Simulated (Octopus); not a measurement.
CaS (Oldhamite):

```
CELL_PARAMETERS angstrom
0.00000 2.84300 2.84300
2.84300 0.00000 2.84300
2.84300 2.84300 0.00000
ATOMIC_POSITIONS crystal
Ca 0.00000 0.00000 0.00000
S 0.50000 0.50000 0.50000
```

| Item | Value |
| --- | --- |
| Program | Octopus 16.4 |
| Task | single point |
| Functional | PBE |
| Potentials or basis | pseudodojo_pbe (PseudoDojo 0.5, PBE) |
| Grid spacing | 0.149 Å |
| k mesh | 8 × 8 × 8 |
| Occupations | fermi-dirac, width 0.05 eV |
| Spin | no spin polarisation |

On this cell: largest force zero by symmetry; band gap on the k mesh 2.35 eV, indirect (least direct gap 3.16 eV).

The same run follows on a disturbed copy (atoms moved at random, drawn with an rms of 0.05 Å):

```
Ca S
1.0
     0.00000    2.84300    2.84300
     2.84300    0.00000    2.84300
     2.84300    2.84300    0.00000
Ca S
1 1
Direct
  0.99501 0.00489 0.99739
  0.51002 0.50189 0.49884
```

Q: What does the disturbed cell give?

A: The energy moves by +2.7 meV/atom; largest force 0.188 eV/Å; band gap on the k mesh 2.37 eV, indirect (least direct gap 3.17 eV).

Forces on the atoms (eV/Å):
```
Ca  -0.014  0.152  0.110
S    0.014 -0.152 -0.110
```

A k mesh can miss the band edges.

Of two timed runs behind this (PBE single point; inputs of 2 atoms), the shorter took 3.1 min of wall time and the longer 30 min, on one thread of Arm Neoverse V1. Launch command: `OMP_NUM_THREADS=1 octopus > out.log`. The hosts were shared with other jobs.
